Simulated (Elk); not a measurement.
## MnPd: Fourier components of the all-electron density

```
Mn Pd
1.0
     3.11013    0.00000    0.00000
     0.00000    3.11013    0.00000
     0.00000    0.00000    3.11013
Mn Pd
1 1
Direct
  0.00000 0.00000 0.00000
  0.50000 0.50000 0.50000
```

Atoms are numbered in the order listed.

Structure from Materials Project entry mp-1902 (possibly hypothetical), not relaxed further.

Runs of this kind can end on a higher state of the open shell or of the magnetic order, so this needn't be the ground state of the method.

These are results of Elk 11.2.3 with local patches, DFT, PBE, all-electron APW+lo, Dirac cores, scalar-relativistic bands, not measurements.

The runs use a Γ-centred 9×9×9 k mesh, Fermi–Dirac smearing of 0.0272 eV, R·Kmax = 8 on the mean sphere radius, lmax = 10, spin-polarised from start moments Mn1 up, ending with a cell moment of 4.34 μB; no run of a second program bears this one out, and levels, gaps and moments can depend on Elk's basis and start.

|F| is in electrons for the cell listed above (2 atoms), for atoms at rest (no thermal factor, no anomalous dispersion); h k l refer to that cell's reciprocal vectors, one member of each set of equal d and |F|. The magnetic column is the Fourier component of the spin density alone, without orbital moment.

```csv
h k l,count,d (Å),sin θ/λ (1/Å),F modulus (e),magnetic F modulus (μB)
1 0 0,6,3.1101,0.161,18.93,2.804
0 1 -1,12,2.1992,0.227,53.32,2.486
1 1 -1,8,1.7956,0.278,16.10,1.632
2 0 0,6,1.5551,0.322,45.51,1.543
1 0 2,24,1.3909,0.359,?,?
1 1 2,24,1.2697,0.394,?,?
0 2 -2,12,1.0996,0.455,36.91,0.648
1 2 -2,24,1.0367,0.482,13.05,0.538
0 3 0,6,1.0367,0.482,13.06,0.549
3 0 -1,24,0.9835,0.508,34.19,0.478
3 1 1,24,0.9377,0.533,12.55,0.387
2 -2 2,8,0.8978,0.557,32.12,0.268
2 3 0,24,0.8626,0.580,12.14,0.271
1 -2 -3,48,0.8312,0.602,30.45,0.192
0 4 0,6,0.7775,0.643,29.07,0.192
2 -2 -3,24,0.7543,0.663,11.45,0.120
4 0 1,24,0.7543,0.663,11.46,0.134
4 1 -1,24,0.7331,0.682,27.93,0.113
3 3 0,12,0.7331,0.682,27.94,0.073
3 3 1,24,0.7135,0.701,11.14,0.075
2 4 0,24,0.6954,0.719,?,?
2 4 -1,48,0.6787,0.737,10.85,0.045
2 -3 3,24,0.6631,0.754,26.11,0.005
2 -4 -2,24,0.6349,0.788,25.34,0.007
3 4 0,24,0.6220,0.804,10.28,0.005
5 0 0,6,0.6220,0.804,10.29,0.011
3 -4 -1,48,0.6099,0.820,24.65,0.020
5 0 -1,24,0.6099,0.820,24.64,0.030
1 1 5,24,0.5985,0.835,10.01,0.009
3 -3 3,8,0.5985,0.835,10.00,0.029
```

Problem. Fill in the row 1 1 2.

Solution. |F| = 40.52 e, magnetic 0.971 μB.

Problem. Fill in the row 2 4 0.

Solution. |F| = 26.96 e, magnetic 0.061 μB.

Problem. Fill in the row 1 0 2.

Solution. |F| = 14.63 e, magnetic 1.106 μB.

Problem. What is F(000)?

Solution. The number of electrons in the cell, 71.

Time and hardware: the Elk run behind this (2 atoms in its input) took 2.1 min of wall time on one thread (processor not recorded).
